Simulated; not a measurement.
## An inverse problem

Cell vectors (Å):

```
0.0000 2.0023 2.0023
2.0023 0.0000 2.0023
2.0023 2.0023 0.0000
```

```csv
atom,a,b,c
Li,0.0000,0.0000,0.0000
X,0.5000,0.5000,0.5000
```

All numbers below come from r²SCAN, all-electron LAPW, scalar-relativistic. k mesh 10×10×10, strains of ±0.008, fixed occupations.

Elastic constants of a crystal by Kohn-Sham DFT: slopes of the stress over finite engineering strains of the given cell, Voigt indices, Cartesian axes as in the cell vectors.

| index | elastic (GPa) |
| --- | --- |
| 11 | 83.9 |
| 12 | 12.5 |
| 44 | 51.8 |

Question: All X atoms are one element. Which one was computed?

Answer: H; the crystal is LiH (Fm-3m).

Timing: the r2SCAN elastic-constant run behind this (2 atoms in its input) took 33 s of wall time on one thread of Arm Neoverse V1, with a peak memory of 0.28 GiB. The host was shared with other jobs. The program was a development build.
